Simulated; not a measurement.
Input and command of a plane-wave DFT calculation:

```yaml
crystal:
  lattice:
    - [0.0, -7.9005679319, 5.5866698068]
    - [-7.9005679319, 0.0, -5.5866698068]
    - [7.9005679319, 0.0, -5.5866698068]
  atoms:
    - { symbol: Zn, position: [0.4954842843, 0.9913278611, 0.7413278611] }
    - { symbol: Zn, position: [-0.0307613633, 0.2381996846, 0.9881996846] }
    - { symbol: Zn, position: [0.5024433738, 0.2427286324, 0.4957578947] }
    - { symbol: Zn, position: [0.5024433738, 0.7457578947, 0.9927286324] }
    - { symbol: Zn, position: [-0.0024433738, 0.9902852586, 0.243314521] }
    - { symbol: Zn, position: [-0.0024433738, 0.493314521, 0.7402852586] }
    - { symbol: Zn, position: [0.5307613633, 0.518961048, 0.268961048] }
    - { symbol: Zn, position: [0.0045157157, 0.7458435767, 0.4958435767] }
    - { symbol: Zn, position: [0.25, -0.018961048, 0.0118003154] }
    - { symbol: Zn, position: [0.7530292623, 0.2572713676, 0.2597147414] }
    - { symbol: Zn, position: [0.25, 0.2618003154, 0.731038952] }
    - { symbol: Zn, position: [0.25, 0.7541564233, 0.2586721389] }
    - { symbol: Zn, position: [0.7469707377, 0.006685479, 0.5042421053] }
    - { symbol: Zn, position: [0.7530292623, 0.5097147414, 0.0072713676] }
    - { symbol: Zn, position: [0.25, 0.5086721389, 0.5041564233] }
    - { symbol: Zn, position: [0.7469707377, 0.7542421053, 0.756685479] }
    - { symbol: Se, position: [0.5024157651, 0.2517368811, 0.7538439607] }
    - { symbol: Se, position: [0.0021070796, 0.5006788839, -0.0017368811] }
    - { symbol: Se, position: [0.4978929204, 0.4961560393, 0.4985718043] }
    - { symbol: Se, position: [0.5024157651, 0.0038439607, 0.0017368811] }
    - { symbol: Se, position: [0.0021070796, 0.2482631189, 0.2506788839] }
    - { symbol: Se, position: [-0.0024157651, 0.7514281957, 0.7493211161] }
    - { symbol: Se, position: [0.4978929204, 0.7485718043, 0.2461560393] }
    - { symbol: Se, position: [-0.0024157651, -0.0006788839, 0.5014281957] }
    - { symbol: S, position: [0.7572238854, 0.5009848469, 0.2509848469] }
    - { symbol: S, position: [0.25, 0.5062390385, 0.7490151531] }
    - { symbol: S, position: [0.25, -0.0009848469, 0.2562390385] }
    - { symbol: S, position: [0.75, 0.25, 0.5] }
    - { symbol: S, position: [0.75, 0.75, 1.0] }
    - { symbol: S, position: [0.25, 0.75, 0.5] }
    - { symbol: S, position: [0.7427761146, -0.0062390385, 0.7437609615] }
  host:
    lattice:
      - [3.9502839659, 0.0, 0.0]
      - [0.0, 3.9502839659, 0.0]
      - [0.0, 0.0, 5.5866698068]
    atoms:
      - { symbol: Zn, position: [0.5, 0.0, 0.7630671528] }
      - { symbol: Zn, position: [0.0, 0.5, 0.2369328472] }
      - { symbol: Se, position: [0.0, 0.0, 0.5] }
      - { symbol: S, position: [0.5, 0.5, 0.0] }
total_charge: 2
basis:
  ecutwfc: 420
  xc_grid: 2
kpoints:
  mp_grid: { grid: [3, 3, 3], shift: [0.0, 0.0, 0.0] }
hamiltonian:
  xc: pbe
scf:
  occupations: { method: gaussian, width: 0.01 }
output:
  forces: true
  stress: false
  eigenvalues: true
  charged_corrections:
    defect_position: [0.25, 0.25, 1.0]
    epsilon: [[10.1236, 0.0, 0.0], [0.0, 10.1236, 0.0], [0.0, 0.0, 10.0898]]
  write_density: true
  write_potential: true
  elf: true
  volumetric_format: npy
relax:
  adjacent_minimum: "off"
  f_tol: 0.025
  max_steps: 45
```

```bash
dft run input.yaml --threads 4 --pin off --max-ram 8192MiB --backend cpu --events-out ev --progress --plain --runs-dir out
```

Processor: Arm Neoverse V2, 4 threads, on a host shared with other jobs.

How long does it run, and how much memory does it take?

About 3.8 min on 4 threads of Arm Neoverse V2, on a shared host, peak memory 3.2 GiB. It solves 216 bands at 6 k points (the mesh reduced by the symmetry that the task leaves, which can be less than the crystal's) with about 13571 plane waves, in 32 SCF iterations over 4 ionic steps.
